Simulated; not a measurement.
The calculation used DFT PBE, scalar-relativistic, plane waves, PAW. Cutoff 420 eV, Γ-centred meshes of about 0.25 Å⁻¹ or finer for metals and 0.3 Å⁻¹ for insulators (2π included), Gaussian smearing. No spin polarisation. Cell and atoms relax within the symmetry of the start, first on a coarse mesh.

One candidate of a structure search for K2Se was built on the sites of a database cell of Ni2H (P3m1), with a guessed size:

```yaml
crystal:
  lattice:
    - [3.86180, 0.00000, 0.00000]
    - [-1.93090, 3.34441, 0.00000]
    - [0.00000, 0.00000, 6.42267]
  atoms:
    - { symbol: K, position: [0.66667, 0.33333, 0.28870] }
    - { symbol: K, position: [0.00000, 0.00000, 0.77057] }
    - { symbol: Se, position: [0.33333, 0.66667, 0.02474] }
```

Question: What does it relax into?

Answer: It goes from P3m1 at 27.7 Å³/atom to P-3m1 at 45.8 Å³/atom. Conventional cell: a = 5.161 Å, c = 5.950 Å. Around K lie 3 Se at 3.24 Å and 3 K at 3.91 Å; around Se lie 6 K at 3.24 Å.

```
CELL_PARAMETERS angstrom
5.16133 0.00000 0.00000
-2.58067 4.46985 0.00000
0.00000 0.00000 5.95035
ATOMIC_POSITIONS crystal
K 0.33333 0.66667 0.21255
K 0.66667 0.33333 0.78746
Se 0.00000 0.00000 0.00000
```

Question: How far does this end lie above the lowest K2Se cell of the search, and what is that cell?

Answer: It lies 143 meV/atom above the lowest cell, into which a cell as deposited in COD also relaxes. That cell is of the anti-fluorite type. Space group Fm-3m (No. 225), cubic, a = 7.747 Å. Around K lie 4 Se at 3.35 Å and 6 K at 3.87 Å; Se is surrounded by 8 K at 3.35 Å. Counting Se atoms around K (those within 1.25 times the shortest such distance or 1.15 times the sum of covalent radii), the guess's end has K 3 and the lowest cell has K 4. The lowest cell has 38.8 Å³/atom and a gap of 2.09 eV on its mesh, against a gap of 1.25 eV for the guess's end.

Kohn–Sham gaps at this level usually fall short of measured ones. The guess's end is held by its symmetry and can be a saddle point. Forms with larger cells weren't tried and may lie lower. Some candidate types were left out of the draw beforehand, so a known form may be missing.

Cost: 5 of the runs behind this (PBE cell relaxation; inputs of 3 atoms) took 3.9 to 36 s of wall time each (median 7.9 s), on one thread of Arm Neoverse V2. Launch command: `dft run input.yaml --threads 1 --pin off --max-ram 2560MiB --backend cpu --events-out ev --progress --plain --runs-dir out`. The hosts were shared, so the times are rough. The program was a development build.
